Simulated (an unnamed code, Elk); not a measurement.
## Density of states of MgSe

```
CELL_PARAMETERS angstrom
0.00000 2.72550 2.72550
2.72550 0.00000 2.72550
2.72550 2.72550 0.00000
ATOMIC_POSITIONS crystal
Mg 0.00000 0.00000 0.00000
Se 0.50000 0.50000 0.50000
```

The conventional cell has a = 5.451 Å, b = 5.451 Å, c = 5.451 Å, α = 90.00°, β = 90.00°, γ = 90.00°. Mg (atom 1) has 6 Se at 2.73 Å as nearest neighbours. Around Se (atom 2) lie 6 Mg at 2.73 Å.

The cell is COD entry 9008673, as deposited and not checked against the literature; nothing was relaxed. It is an old determination, and later ones may differ.

Method: DFT, TB-mBJ exchange potential with LDA correlation, all-electron APW+lo, Dirac cores, scalar-relativistic bands (Elk 11.2.3 with local patches).

The runs use a Γ-centred 9×9×9 k mesh, Fermi–Dirac smearing of 0.0272 eV, R·Kmax = 8 on the mean sphere radius, lmax = 10, no spin polarisation; Elk's stock basis has no local orbital for empty d or f shells, so empty levels can lie too high; the energy settled, though the test on the potential was never met; the unnamed code's LAPW agrees with Elk's plain run of this crystal within 0.15 eV in the gap (where the two part, Elk's levels and gaps are left out).

States per eV and cell, averaged over 0.4 eV, from -4.8 to 3.9 eV, with energies (bin centres) from the valence-band top; empty bins are left out. The partial columns, the largest 5 alone, are parts inside the muffin-tin spheres by angular momentum, or the part between the spheres (interstitial), summed over atoms of an element.

```
E (eV)  total  Se p  interstitial  Mg s  Mg p  Mg d
  -4.7   0.03  0.01          0.01  0.00  0.00  0.00
  -4.3   0.35  0.14          0.17  0.03  0.00  0.00
  -4.0   1.45  0.61          0.71  0.08  0.03  0.01
  -3.6   1.93  0.82          0.93  0.10  0.05  0.01
  -3.2   0.66  0.29          0.30  0.04  0.01  0.00
  -2.8   0.86  0.40          0.39  0.03  0.03  0.00
  -2.4   1.11  0.54          0.48  0.02  0.04  0.01
  -2.0   1.31  0.68          0.54  0.02  0.04  0.01
  -1.6   1.89  1.03          0.74  0.03  0.06  0.02
  -1.3   2.12  1.22          0.78  0.02  0.05  0.02
  -0.9   2.08  1.28          0.72  0.01  0.04  0.03
  -0.5   1.39  0.89          0.45  0.00  0.02  0.02
  -0.1   0.38  0.25          0.11  0.00  0.01  0.00
   0.3   0.01  0.01          0.00  0.00  0.00  0.00
   3.0   0.02  0.00          0.01  0.01  0.00  0.00
   3.4   0.11  0.00          0.06  0.03  0.00  0.00
   3.8   0.24  0.01          0.12  0.06  0.01  0.00
```

Problem. Which of the resolved shells contributes most in the top eV of the valence band?

Solution. Se p, with 63 % of all states there; Mg p follows with 2 %.

Run times: 3 timed runs behind this (inputs of 2 atoms; 1 unconverged or failed), each on one thread of AMD EPYC 9R45 (Zen 5) or Arm Neoverse V1. For example: unnamed code, 12 s. The times give a sense of scale. The hosts were shared, and the unnamed code was a development build.
